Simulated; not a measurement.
# KZn4P3: normal modes, part 2 of 3

This session takes KZn4P3 and sets out to relax the cell and compute the harmonic modes.

DFT PBE, scalar-relativistic, plane waves, PAW. The steps go on from the part before.

### 3 Relaxing cell and atoms

File input.yaml:

```yaml
crystal:
  lattice:
    - [2.02270018, 1.1678064934, 11.39467]
    - [-2.02270018, 1.1678064934, 11.39467]
    - [0.0, -2.3356129869, 11.39467]
  atoms:
    - { symbol: K, position: [0.5, 0.5, 0.5] }
    - { symbol: Zn, position: [0.30324, 0.30324, 0.30324] }
    - { symbol: Zn, position: [0.69676, 0.69676, 0.69676] }
    - { symbol: Zn, position: [0.08656, 0.08656, 0.08656] }
    - { symbol: Zn, position: [0.91344, 0.91344, 0.91344] }
    - { symbol: P, position: [0.23407, 0.23407, 0.23407] }
    - { symbol: P, position: [0.76593, 0.76593, 0.76593] }
    - { symbol: P, position: [0.0, 0.0, 0.0] }
basis:
  ecutwfc: 420
kpoints:
  mp_grid: { grid: [12, 12, 12] }
hamiltonian:
  xc: pbe
scf:
  occupations: { method: gaussian, width: 0.02 }
output:
  forces: true
  stress: true
  eigenvalues: true
relax:
  adjacent_minimum: "off"
  f_tol: 0.005
  max_steps: 80
  cell: { stress_tol: 0.05 }
```

Run with:

```sh
$ dft run input.yaml --threads 2 --pin off --max-ram 5120MiB --backend cpu --events-out ev --progress --plain --runs-dir out
```

What it wrote:

```text
Warning: RAYON_NUM_THREADS=2 ignored (pool sized by the plan → 2); use --threads N
basis.fft_grid_basis auto: the FFT boxes are laid along the combinations [[1, 0, -1], [0, 1, -1], [0, 0, 1]] of the cell's own vectors, 4.045, 4.045 and 11.632 Å long. The dense box has 30×30×80 points. Along the cell's own vectors, as sized, it would have 80×80×80, 7.11 times as many. Of the 12 symmetry operations that the crystal satisfies within crystal.symmetry.tolerance (time reversal apart; of a slab, those that keep its plane) the dense box along the cell's own vectors carries 12, and the one as laid loses 8 of those. basis.fft_grid_basis: typed keeps the cell's own vectors: state it where this run's energies or levels are differenced outside the engine with another run's, or held beside a run that keeps those vectors.
Engine: dft, x86_64-unknown-linux-gnu
Pseudopotentials: kind: paw
Pseudopotential: K, paw, valence charge 9, recommended cutoff 420 eV (normal), K.paw
Pseudopotential: Zn, paw, valence charge 12, recommended cutoff 420 eV (normal), Zn.paw
Pseudopotential: P, paw, valence charge 5, recommended cutoff 420 eV (normal), P.paw
Functional definition: PBE
  parameter kappa = 0.804
  parameter beta = 0.06672455060314922
  exchange = pbe_x(kappa = kappa, mu = beta*pi^2/3)
  correlation = pbe_c(beta = beta)
Crystal: 8 atoms, lattice volume = 161.494 Å³
Basis set: ecut = 420 eV, 3171 PW (Γ), FFT grids on a1−a3, a2−a3, a3, exchange–correlation on 60×60×160 points (8 copies of the dense FFT grid, shifted against one another)
Bands: 44, of which v1, the nominal top of the filled ones, is band 36 counted from 1 (35 counted from 0)
Symmetry: 12 space group operations
Space group: R-3m (ITA 166), of the structure as read, at distance tolerance 5.4e-5 Å
k-points: 189 of 1728
Non-local potential: K, projectors of the file, l = 0: 3, l = 1: 2, l = 2: 2
Non-local potential: Zn, projectors of the file, l = 0: 2, l = 1: 2, l = 2: 3, l = 3: 1
Non-local potential: P, projectors of the file, l = 0: 2, l = 1: 2, l = 2: 2
PAW form: soft (Blöchl's): semilocal exchange-correlation on the pseudo side does not see the compensation charge
PAW one-centre angular grid: K, 110 points (default); XC on 64 Gauss nodes
PAW one-centre angular grid: Zn, 590 points (default); XC on 64 Gauss nodes
PAW one-centre angular grid: P, 110 points (default); XC on 64 Gauss nodes
Initial density: superposition of atomic densities (neutral atoms: chi_scale 0, normalization atom), corrected by the library's trained network
Initial wavefunctions: pseudopotential atomic-orbital guess
Functional: x = pbe(κ = 0.804, μ = 0.2195149727645171), c = pbe(β = 0.06672455060314922)
SCF iter   1: F=—  HF=-17083.524604 eV  |F-HF|=—  |Δ(HF+E_count)|=         —  Δρ=1.59e-3  dr2=1.05e-2  ethr=1.77e-3  ⟨swp⟩=10.4  Hψ=44626  notcnv=0  defer=13
preconditioner: auto → Resta (q_TF=auto, 2.385 Å⁻¹)  ε∞=6.8  [insulator: Δε(μ)=0.498 eV  Ē_g=10.178 eV  σ=0.020 eV  W_gap=1.00  n_scr=44 (ndim 8)  ℏωp=24.4 eV  f_vac=0.038  D(μ)=0.00/eV (n_scr^D=0)  ε∞_Penn≈6.8]
SCF iter   2: F=—  HF=-17083.522023 eV  |F-HF|=—  |Δ(HF+E_count)|=   2.58e-3  Δρ=9.48e-4  dr2=2.36e-3  ethr=1.45e-5  ⟨swp⟩=2.6  Hψ=13064  notcnv=0  defer=496
SCF iter   3: F=—  HF=-17083.521748 eV  |F-HF|=—  |Δ(HF+E_count)|=   2.75e-4  Δρ=3.71e-4  dr2=4.50e-4  ethr=3.27e-6  ⟨swp⟩=2.8  Hψ=13991  notcnv=0  defer=496
SCF iter   4: F=—  HF=-17083.521767 eV  |F-HF|=—  |Δ(HF+E_count)|=   1.93e-5  Δρ=2.74e-4  dr2=1.42e-4  ethr=6.24e-7  ⟨swp⟩=2.0  Hψ=12625  notcnv=0  defer=496
SCF iter   5: F=—  HF=-17083.521750 eV  |F-HF|=—  |Δ(HF+E_count)|=   1.73e-5  Δρ=1.35e-4  dr2=3.85e-5  ethr=1.98e-7  ⟨swp⟩=2.0  Hψ=12957  notcnv=0  defer=496
SCF iter   6: F=—  HF=-17083.521759 eV  |F-HF|=—  |Δ(HF+E_count)|=   9.59e-6  Δρ=3.67e-5  dr2=4.67e-6  ethr=5.35e-8  ⟨swp⟩=2.0  Hψ=12317  notcnv=0  defer=496
SCF iter   7: F=—  HF=-17083.521762 eV  |F-HF|=—  |Δ(HF+E_count)|=   2.65e-6  Δρ=1.77e-5  dr2=5.05e-7  ethr=6.48e-9  ⟨swp⟩=2.0  Hψ=13778  notcnv=0  defer=496
SCF iter   8: F=—  HF=-17083.521762 eV  |F-HF|=—  |Δ(HF+E_count)|=   3.58e-8  Δρ=7.82e-6  dr2=1.22e-7  ethr=1.39e-10  ⟨swp⟩=11.5  Hψ=44874  notcnv=0
SCF iter   9: F=-17083.521762 eV  HF=-17083.521762 eV  |F-HF|=4.76e-9  |Δ(HF+E_count)|=   1.53e-9  Δρ=1.60e-6  dr2=6.34e-9  ethr=1.39e-10  ⟨swp⟩=4.4  Hψ=28434  notcnv=0
SCF 1 converged in 9 iterations: F = -17083.521762 eV  dr2 = 6.34e-9
relax step   1: F+E_penalty+E_count = -17083.52176189 eV  Δ(F+E_penalty+E_count) = +0.000e0 eV  max|allowed force component| = 4.193e-2 eV/Å  Δτ_max = 0.0000 Å  P = +0.591 GPa  Ω = 161.494 Å³  (9 SCF iters, dr2 threshold 1.00e-7 eV, accepted)
Crystal: 8 atoms, lattice volume = 163.228 Å³
Initial density: handed on by an earlier stage of this run
Initial wavefunctions: those handed on with the density
iter 1 solved again at ethr=1.83e-5 eV; its pass at ethr=3.10e-3 eV (dr2=1.32e-2 eV) is discarded
SCF iter   1: F=—  HF=-17083.529025 eV  |F-HF|=—  |Δ(HF+E_count)|=         —  Δρ=1.13e-3  dr2=1.29e-2  ethr=1.83e-5  ⟨swp⟩=3.4  Hψ=42957  notcnv=0
preconditioner: auto → Resta (q_TF=auto, 2.380 Å⁻¹)  ε∞=6.7  [insulator: Δε(μ)=0.470 eV  Ē_g=10.163 eV  σ=0.020 eV  W_gap=1.00  n_scr=44 (ndim 8)  ℏωp=24.3 eV  f_vac=0.040  D(μ)=0.00/eV (n_scr^D=0)  ε∞_Penn≈6.7]
SCF iter   2: F=—  HF=-17083.527365 eV  |F-HF|=—  |Δ(HF+E_count)|=   1.66e-3  Δρ=5.32e-4  dr2=1.46e-3  ethr=1.79e-5  ⟨swp⟩=2.2  Hψ=10479  notcnv=0  defer=1
SCF iter   3: F=—  HF=-17083.527164 eV  |F-HF|=—  |Δ(HF+E_count)|=   2.01e-4  Δρ=3.52e-4  dr2=2.50e-4  ethr=2.03e-6  ⟨swp⟩=2.0  Hψ=13751  notcnv=0  defer=1
SCF iter   4: F=—  HF=-17083.527077 eV  |F-HF|=—  |Δ(HF+E_count)|=   8.71e-5  Δρ=1.42e-4  dr2=5.50e-5  ethr=3.48e-7  ⟨swp⟩=2.0  Hψ=13759  notcnv=0  defer=1
SCF iter   5: F=—  HF=-17083.527065 eV  |F-HF|=—  |Δ(HF+E_count)|=   1.24e-5  Δρ=3.86e-5  dr2=5.41e-6  ethr=7.64e-8  ⟨swp⟩=3.0  Hψ=14695  notcnv=0  defer=1
SCF iter   6: F=-17083.527064 eV  HF=-17083.527065 eV  |F-HF|=4.18e-7  |Δ(HF+E_count)|=   6.76e-8  Δρ=2.24e-5  dr2=7.56e-7  ethr=1.11e-9  ⟨swp⟩=8.5  Hψ=40652  notcnv=0
SCF 2 converged in 6 iterations: F = -17083.527064 eV  dr2 = 7.56e-7
relax step   2: F+E_penalty+E_count = -17083.52706433 eV  Δ(F+E_penalty+E_count) = -5.302e-3 eV  max|allowed force component| = 1.442e-2 eV/Å  Δτ_max = 0.0245 Å  P = +0.172 GPa  Ω = 163.228 Å³  energy of the carried Pulay correction = -6.560e-4 eV  (6 SCF iters, dr2 threshold 8.00e-7 eV, accepted)
Crystal: 8 atoms, lattice volume = 163.912 Å³
Basis set: ecut = 420 eV, 3195 PW (Γ), FFT grids on a1−a3, a2−a3, a3, exchange–correlation on 60×60×160 points (8 copies of the dense FFT grid, shifted against one another)
iter 1 solved again at ethr=2.75e-6 eV; its pass at ethr=3.10e-3 eV (dr2=1.98e-3 eV) is discarded
SCF iter   1: F=—  HF=-17083.527640 eV  |F-HF|=—  |Δ(HF+E_count)|=         —  Δρ=3.49e-4  dr2=1.94e-3  ethr=2.75e-6  ⟨swp⟩=3.1  Hψ=38932  notcnv=0
preconditioner: auto → Resta (q_TF=auto, 2.379 Å⁻¹)  ε∞=6.7  [insulator: Δε(μ)=0.479 eV  Ē_g=10.139 eV  σ=0.020 eV  W_gap=1.00  n_scr=44 (ndim 8)  ℏωp=24.3 eV  f_vac=0.040  D(μ)=0.00/eV (n_scr^D=0)  ε∞_Penn≈6.7]
SCF iter   2: F=—  HF=-17083.527394 eV  |F-HF|=—  |Δ(HF+E_count)|=   2.46e-4  Δρ=1.27e-4  dr2=1.95e-4  ethr=2.70e-6  ⟨swp⟩=2.0  Hψ=8786  notcnv=0
SCF iter   3: F=—  HF=-17083.527348 eV  |F-HF|=—  |Δ(HF+E_count)|=   4.61e-5  Δρ=1.51e-4  dr2=4.47e-5  ethr=2.71e-7  ⟨swp⟩=2.0  Hψ=13803  notcnv=0
SCF iter   4: F=—  HF=-17083.527334 eV  |F-HF|=—  |Δ(HF+E_count)|=   1.34e-5  Δρ=4.58e-5  dr2=7.70e-6  ethr=6.21e-8  ⟨swp⟩=2.0  Hψ=13579  notcnv=0
SCF iter   5: F=—  HF=-17083.527333 eV  |F-HF|=—  |Δ(HF+E_count)|=   1.04e-6  Δρ=1.94e-5  dr2=7.58e-7  ethr=1.07e-8  ⟨swp⟩=2.0  Hψ=14344  notcnv=0
SCF iter   6: F=-17083.527333 eV  HF=-17083.527333 eV  |F-HF|=2.19e-8  |Δ(HF+E_count)|=   1.58e-7  Δρ=7.60e-6  dr2=7.19e-8  ethr=3.43e-10  ⟨swp⟩=7.6  Hψ=38474  notcnv=0
SCF 3 converged in 6 iterations: F = -17083.527333 eV  dr2 = 7.19e-8
relax step   3: F+E_penalty+E_count = -17083.52733319 eV  Δ(F+E_penalty+E_count) = -2.689e-4 eV  max|allowed force component| = 1.370e-2 eV/Å  Δτ_max = 0.0025 Å  P = -0.027 GPa  Ω = 163.912 Å³  energy of the carried Pulay correction = -9.130e-4 eV  (6 SCF iters, dr2 threshold 2.47e-7 eV, accepted)
Crystal: 8 atoms, lattice volume = 163.896 Å³
iter 1 solved again at ethr=2.26e-8 eV; its pass at ethr=3.10e-3 eV (dr2=1.63e-5 eV) is discarded
SCF iter   1: F=—  HF=-17083.527397 eV  |F-HF|=—  |Δ(HF+E_count)|=         —  Δρ=8.48e-5  dr2=1.55e-5  ethr=2.26e-8  ⟨swp⟩=3.0  Hψ=39639  notcnv=0
preconditioner: auto → Resta (q_TF=auto, 2.379 Å⁻¹)  ε∞=6.7  [insulator: Δε(μ)=0.492 eV  Ē_g=10.135 eV  σ=0.020 eV  W_gap=1.00  n_scr=44 (ndim 8)  ℏωp=24.3 eV  f_vac=0.040  D(μ)=0.00/eV (n_scr^D=0)  ε∞_Penn≈6.7]
SCF iter   2: F=—  HF=-17083.527380 eV  |F-HF|=—  |Δ(HF+E_count)|=   1.72e-5  Δρ=4.89e-5  dr2=5.41e-6  ethr=2.15e-8  ⟨swp⟩=1.5  Hψ=8428  notcnv=0
SCF iter   3: F=—  HF=-17083.527377 eV  |F-HF|=—  |Δ(HF+E_count)|=   2.04e-6  Δρ=2.24e-5  dr2=7.95e-7  ethr=7.51e-9  ⟨swp⟩=2.0  Hψ=14001  notcnv=0
SCF iter   4: F=—  HF=-17083.527377 eV  |F-HF|=—  |Δ(HF+E_count)|=   3.35e-7  Δρ=7.58e-6  dr2=1.16e-7  ethr=1.10e-9  ⟨swp⟩=2.0  Hψ=13857  notcnv=0
SCF iter   5: F=—  HF=-17083.527377 eV  |F-HF|=—  |Δ(HF+E_count)|=   2.27e-8  Δρ=3.14e-6  dr2=2.17e-8  ethr=1.61e-10  ⟨swp⟩=2.0  Hψ=13786  notcnv=0
SCF iter   6: F=-17083.527377 eV  HF=-17083.527377 eV  |F-HF|=2.26e-10  |Δ(HF+E_count)|=   5.29e-9  Δρ=7.36e-7  dr2=1.33e-9  ethr=1.63e-11  ⟨swp⟩=5.9  Hψ=33981  notcnv=0
SCF 4 converged in 6 iterations: F = -17083.527377 eV  dr2 = 1.33e-9
relax step   4: F+E_penalty+E_count = -17083.52737711 eV  Δ(F+E_penalty+E_count) = -4.393e-5 eV  max|allowed force component| = 4.572e-3 eV/Å  Δτ_max = 0.0022 Å  P = -0.011 GPa  Ω = 163.896 Å³  energy of the carried Pulay correction = -9.069e-4 eV  (6 SCF iters, dr2 threshold 1.17e-8 eV, accepted)
Initial wavefunctions: pseudopotential atomic-orbital guess (no wavefunctions were taken with the density)
iter 1 solved again at ethr=6.48e-7 eV; its pass at ethr=3.10e-3 eV (dr2=4.67e-4 eV) is discarded
SCF iter   1: F=—  HF=-17083.526572 eV  |F-HF|=—  |Δ(HF+E_count)|=         —  Δρ=2.14e-4  dr2=2.26e-6  ethr=6.48e-7  ⟨swp⟩=3.6  Hψ=65031  notcnv=0
preconditioner: auto → Resta (q_TF=auto, 2.379 Å⁻¹)  ε∞=6.7  [insulator: Δε(μ)=0.489 eV  Ē_g=10.135 eV  σ=0.020 eV  W_gap=1.00  n_scr=44 (ndim 8)  ℏωp=24.3 eV  f_vac=0.040  D(μ)=0.00/eV (n_scr^D=0)  ε∞_Penn≈6.7]
SCF iter   2: F=—  HF=-17083.527868 eV  |F-HF|=—  |Δ(HF+E_count)|=   1.30e-3  Δρ=1.12e-4  dr2=1.17e-6  ethr=3.13e-9  ⟨swp⟩=3.0  Hψ=15547  notcnv=0
SCF iter   3: F=—  HF=-17083.528259 eV  |F-HF|=—  |Δ(HF+E_count)|=   3.92e-4  Δρ=3.63e-5  dr2=8.68e-8  ethr=1.62e-9  ⟨swp⟩=2.0  Hψ=14618  notcnv=0
SCF iter   4: F=—  HF=-17083.528308 eV  |F-HF|=—  |Δ(HF+E_count)|=   4.86e-5  Δρ=3.69e-6  dr2=9.31e-9  ethr=1.21e-10  ⟨swp⟩=2.1  Hψ=14950  notcnv=0
SCF iter   5: F=—  HF=-17083.528308 eV  |F-HF|=—  |Δ(HF+E_count)|=   2.06e-7  Δρ=1.06e-6  dr2=1.50e-9  ethr=1.29e-11  ⟨swp⟩=2.0  Hψ=13802  notcnv=0
SCF iter   6: F=—  HF=-17083.528308 eV  |F-HF|=—  |Δ(HF+E_count)|=   1.89e-8  Δρ=6.26e-7  dr2=6.08e-10  ethr=2.08e-12  ⟨swp⟩=2.0  Hψ=13816  notcnv=0
SCF iter   7: F=—  HF=-17083.528308 eV  |F-HF|=—  |Δ(HF+E_count)|=   2.51e-9  Δρ=4.03e-7  dr2=2.24e-10  ethr=1.00e-12  ⟨swp⟩=2.0  Hψ=13836  notcnv=0
SCF iter   8: F=-17083.528308 eV  HF=-17083.528308 eV  |F-HF|=3.64e-12  |Δ(HF+E_count)|=   2.96e-9  Δρ=1.09e-7  dr2=4.42e-11  ethr=1.00e-12  ⟨swp⟩=4.1  Hψ=40915  notcnv=0
SCF 5 converged in 8 iterations: F = -17083.528308 eV  dr2 = 4.42e-11
relax step   5: F+E_penalty+E_count = -17083.52830827 eV  Δ(F+E_penalty+E_count) = -9.312e-4 eV  max|allowed force component| = 4.442e-3 eV/Å  Δτ_max = 0.0000 Å  P = -0.010 GPa  Ω = 163.896 Å³  stress off target by 1.46e-2 GPa  SCF on the basis re-selected at this cell (its energy is not comparable with the rows above)  (8 SCF iters)
basis re-selected at this cell: Δ(F+E_penalty+E_count) = -9.312e-4 eV, ΔP = +0.002 GPa vs the last step (what re-selecting the basis moved, of the pressure what is left beyond the Pulay correction that the steps carried, after the strain that the cell walked since its last selection, with what the two solves' SCF thresholds leave and, on support functions, any second-order correction that the steps lacked; it is no measure of the basis error at this ecutwfc). This SCF's stress stands 1.46e-2 GPa from its target on what of the cell is left free (relax.cell.stress_tol is 5.00e-2 GPa) and its largest allowed force component is 4.44e-3 eV/Å (relax.f_tol is 5.00e-3 eV/Å): within both
SCF converged after 8 iterations
Free energy (F): -17083.528308 eV
Harris-Foulkes:  -17083.528308 eV  (|F-HF|=3.64e-12)
Internal energy: -17083.528308 eV  (E = F + TS)
E sigma→0 (E₀):  -17083.528308 eV
Fermi energy:    7.423864 eV
--- Per-component energies (eV) ---
  E_band       = -29.650407
  E_kinetic    = 987.309034
  E_local      = -9235.187239  (includes V_loc(G=0)·N_el)
  E_nonlocal   = 2565.141135
  E_hartree    = 3919.862134
  E_xc         = -868.829605
  E_vxc        = -555.465892  (∫ρ·V_xc dr)
  E_paw        = -9796.662428  (= ΣΔE_a)
  E_vpaw       = -1631.170467  (= ΣTr[D̂ρ^β])
  E_aug_tail   = -0.001435  (compensation charges beyond the density's cutoff)
  E_ewald      = -4655.159904
  E_smearing   = -0.000000  (= −TS)
  E_closure    = -0.000000  (closes the sum)
  Σ components = -17083.528308   (vs F -17083.528308, Δ=0.00e0)
--- Forces (eV/Å), atoms counted from 1 ---
  atom   1  K      0.00000000    -0.00000000     0.00000000
  atom   2  Zn     0.00000000     0.00000000    -0.00002688
  atom   3  Zn     0.00000000    -0.00000000     0.00002688
  atom   4  Zn     0.00000000    -0.00000000     0.00444189
  atom   5  Zn     0.00000000     0.00000000    -0.00444189
  atom   6  P      0.00000000    -0.00000000     0.00167275
  atom   7  P      0.00000000     0.00000000    -0.00167275
  atom   8  P      0.00000000     0.00000000    -0.00000000
  max |Σ_I F_I| component: 8.68e-30 eV/Å
--- Stress (GPa, compression-positive) ---
       -0.014610       0.000000       0.000000
        0.000000      -0.014610      -0.000000
        0.000000      -0.000000      -0.000443
  P = ⅓ Tr σ = -0.0099 GPa (-0.099 kbar)
--- Band table (eV; the first three rows and the last of 189) ---
  k-point 0: bands = ["-23.4821", "-7.0505", "-6.9271", "-6.9271", "-4.7610", "-3.8647", "-3.6511", "-0.4157", "-0.4157", "-0.4078", "-0.3032", "-0.3032", "-0.1029", "-0.1029", "-0.0957", "-0.0957", "0.0093", "0.1232", "0.1232", "0.1365", "0.1365", "0.2932", "0.3417", "0.3417", "0.3544", "0.3921", "0.3921", "2.0933", "3.5449", "6.1920", "6.1920", "6.6429", "6.7715", "6.7715", "7.1795", "7.1795", "7.6854", "8.4875", "8.8610", "9.7827", "10.4516", "10.4516", "11.5886", "11.5886"]
  k-point 1: bands = ["-23.4808", "-7.0432", "-6.9457", "-6.9307", "-4.7017", "-3.8251", "-3.6071", "-0.4229", "-0.4091", "-0.3934", "-0.2950", "-0.2925", "-0.1177", "-0.1002", "-0.0969", "-0.0833", "0.0092", "0.1148", "0.1156", "0.1468", "0.1489", "0.2838", "0.3389", "0.3414", "0.3690", "0.3783", "0.3917", "2.1590", "3.6050", "5.5086", "6.0189", "6.1269", "6.5122", "6.6718", "6.7057", "7.0646", "8.2669", "8.9406", "9.3651", "9.9966", "10.1137", "10.6685", "11.5556", "11.8256"]
  k-point 2: bands = ["-23.4772", "-7.0237", "-6.9954", "-6.9408", "-4.5305", "-3.7096", "-3.4873", "-0.4403", "-0.3922", "-0.3487", "-0.2708", "-0.2674", "-0.1413", "-0.1068", "-0.0858", "-0.0597", "0.0084", "0.1110", "0.1152", "0.1589", "0.1590", "0.2550", "0.3333", "0.3404", "0.3508", "0.3914", "0.4135", "2.3464", "3.6768", "4.5035", "5.0956", "5.5103", "5.6289", "6.3977", "6.6385", "6.7885", "8.5448", "9.4107", "9.7886", "10.1609", "10.4874", "11.1845", "11.2254", "11.8930"]
  k-point 188: bands = ["-23.4821", "-7.0511", "-6.9271", "-6.9271", "-4.7267", "-4.0165", "-3.5273", "-0.4158", "-0.4158", "-0.4135", "-0.3029", "-0.3029", "-0.1039", "-0.1039", "-0.0952", "-0.0952", "0.0316", "0.1242", "0.1242", "0.1356", "0.1356", "0.2826", "0.3432", "0.3432", "0.3907", "0.3907", "0.3979", "1.8321", "4.0270", "5.9909", "6.1792", "6.1792", "6.8477", "6.8477", "7.1046", "7.1046", "7.7966", "8.8871", "8.9078", "9.8518", "10.5068", "10.5068", "11.5442", "11.7140"]
--- Relaxed structure (4 steps of the walk, 4 accepted, 1 SCFs on fresh bases) ---
  F+E_penalty+E_count = -17083.52830827 eV   max|allowed force component| = 4.442e-3 eV/Å   (the final SCF, on the basis selected at the relaxed cell)
  cell:  # Å, volume = 163.8956 Å³
    - [2.026898925233284, 1.1702306400867553, 11.516289288469354]
    - [-2.026898925233284, 1.1702306400867553, 11.516289288469354]
    - [1.2189819407792277e-33, -2.3404612802240448, 11.516289288464218]
  atoms:
    - { symbol: K, position: [0.5000000000000001, 0.5000000000000001, 0.5] }
    - { symbol: Zn, position: [0.3036003807487536, 0.3036003807487536, 0.30360038074875356] }
    - { symbol: Zn, position: [0.6963996192512465, 0.6963996192512465, 0.6963996192512464] }
    - { symbol: Zn, position: [0.086239204245927, 0.086239204245927, 0.08623920424592699] }
    - { symbol: Zn, position: [0.9137607957540732, 0.9137607957540732, 0.913760795754073] }
    - { symbol: P, position: [0.23490177385712752, 0.23490177385712752, 0.23490177385712743] }
    - { symbol: P, position: [0.7650982261428726, 0.7650982261428726, 0.7650982261428725] }
    - { symbol: P, position: [-3.1716646832704453e-21, -3.1716646832704333e-21, -3.1716646831814576e-21] }
```

Run time: 3 min. Hardware: 2 threads of Intel Xeon Platinum 8488C (Sapphire Rapids), shared host; peak memory 1.3 GiB.

The steps of the relaxation:

```
step  E - E(step 1) (eV/cell)  largest force component (eV/Å)  pressure (GPa)  volume (Å³)
   1                   0.0000                          0.0419            0.59       161.49
   2                  -0.0053                          0.0144            0.17       163.23
   3                  -0.0056                          0.0137           -0.03       163.91
   4                  -0.0056                          0.0046           -0.01       163.90
   5                  -0.0065                          0.0044           -0.01       163.90
```

Step 1 is the start. Step 5 repeats the geometry before it on a plane-wave basis chosen anew for that cell, so its energy need not be comparable with the rows above.

Lengths and angles in the start's conventional setting:

|  | before | after | change |
| --- | --- | --- | --- |
| a (Å) | 4.045 | 4.054 | +0.2 % |
| b (Å) | 4.045 | 4.054 | +0.2 % |
| c (Å) | 34.184 | 34.549 | +1.1 % |
| volume (Å³/atom) | 20.19 | 20.49 | +1.5 % |
| shortest distance (Å) | 2.365 | 2.373 | +0.4 % |
| space group (0.01 Å) | R-3m | R-3m | same |

Forces and stress were held to the start's 12 operations: a distortion of lower symmetry was not tested.

(Part 2 of 3 ends here.)
